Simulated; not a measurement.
Cell and atoms are relaxed with the symmetry kept. Start:

```
Si S
1.0
    -2.71000    2.71000    4.35900
     2.71000   -2.71000    4.35900
     2.71000    2.71000   -4.35900
Si S
2 4
Direct
  0.00000 0.00000 0.00000
  0.75000 0.25000 0.50000
  0.37500 0.35220 0.47720
  0.64780 0.12500 0.02280
  0.87500 0.89780 0.52280
  0.10220 0.62500 0.97720
```

Method: DFT r2SCAN, scalar-relativistic, plane waves, PAW.

Cutoff 500 eV; k points 6×6×6 on the computed 6-atom cell (Γ-centred); Gaussian smearing, width 0.02 eV; no spin polarisation.

Q: What does it relax to?

A: The volume rises by 1.01 Å³/atom to 22.35 Å³/atom, and the energy falls by 4.4 meV/atom. Final structure:
```cif
data_structure
_symmetry_space_group_name_H-M 'I-42d'
_symmetry_Int_Tables_number 122
_cell_length_a 5.5539
_cell_length_b 5.5539
_cell_length_c 8.6966
_cell_angle_alpha 90.000
_cell_angle_beta 90.000
_cell_angle_gamma 90.000
_cell_volume 268.26
loop_
_atom_site_label
_atom_site_type_symbol
_atom_site_symmetry_multiplicity
_atom_site_Wyckoff_symbol
_atom_site_fract_x
_atom_site_fract_y
_atom_site_fract_z
_atom_site_occupancy
Si1 Si 4 a 0.00000 0.00000 0.00000 1
S1 S 8 d 0.21771 0.25000 0.12500 1
```

Course of the relaxation (steps run on the plane waves of an earlier cell, and the basis is chosen afresh near the end, so energy and pressure can step there; trial steps that raised the energy were taken back; energies are free energies):

```
step E − E_final (meV/atom) largest force component (eV/Å) P (GPa) V (Å³/atom)
   1                     4.4                           0.002     1.47        21.34
   2                     1.3                           0.093    -0.10        22.63
   3                     0.3                           0.024     0.07        22.30
   4                     0.1                           0.024     0.13        22.34
   5                     0.1                           0.002    -0.01        22.35
   6                     0.0                           0.002    -0.01        22.35
```

Timing: a run of the r2SCAN cell relaxation behind this (6 atoms in its input) took 63 s of wall time on 2 threads of Arm Neoverse V1, with a peak memory of 0.71 GiB. Launch command: `dft run input.yaml --threads 2 --pin off --max-ram 5120MiB --backend cpu --events-out ev --progress --plain --runs-dir out`. The host was shared with other jobs. The program was a development build.
